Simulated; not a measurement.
Set up this calculation, as the native input.

```yaml
Task: relaxation of cell and atoms
Functional: PBEsol
Potentials_or_basis: all-electron LAPW, scalar-relativistic
Basis_error_allowed: 0.001 eV/atom
k_mesh: 10 × 10 × 10
Occupations: fermi-dirac, width 0.05 eV
Spin: no spin polarisation
```

Crystal: LuN.

```
Lu N
1.0
     0.00000    2.38300    2.38300
     2.38300    0.00000    2.38300
     2.38300    2.38300    0.00000
Lu N
1 1
Cartesian
  0.0000 0.0000 0.0000
  2.3830 2.3830 2.3830
```

These files were run (other wordings do the same):

input.yaml

```yaml
crystal:
  lattice:
    - [0.0, 2.383, 2.383]
    - [2.383, 0.0, 2.383]
    - [2.383, 2.383, 0.0]
  atoms:
    - { symbol: Lu, position: [0.0, 0.0, 0.0] }
    - { symbol: "N", position: [0.5, 0.5, 0.5] }
kpoints:
  mp_grid: { grid: [10, 10, 10] }
scf:
  occupations: { method: fermi_dirac, width: 0.05 }
hamiltonian:
  xc: pbesol
  pseudopotentials: { kind: all_electron, lapw: { basis_error: 0.001 } }
output:
  forces: true
  stress: true
relax:
  f_tol: 0.005
  max_steps: 60
  cell: {}
```

Potentials or basis: all-electron LAPW, scalar-relativistic.

Command:

```bash
$ dft run input.yaml --threads 1 --pin off --max-ram 3072MiB --backend cpu --events-out ev --progress --plain --runs-dir out
```

Results of the run:

```
Relaxed volume                         : 12.99 Å³/atom
Relaxed cell                           : a = 3.325 Å, b = 3.325 Å, c = 3.325 Å, α = 60.00°, β = 60.00°, γ = 60.00°
Space group after relaxing (to 0.05 Å) : Fm-3m (No. 225)
Energy gained by relaxing              : 12.0 meV/atom
Ionic steps                            : 5
Pressure after relaxing                : 0.0 GPa
```

Run time: 30 s on 1 thread of AMD EPYC 7R13 Processor (Zen 3), on a shared host, peak memory 0.38 GiB.
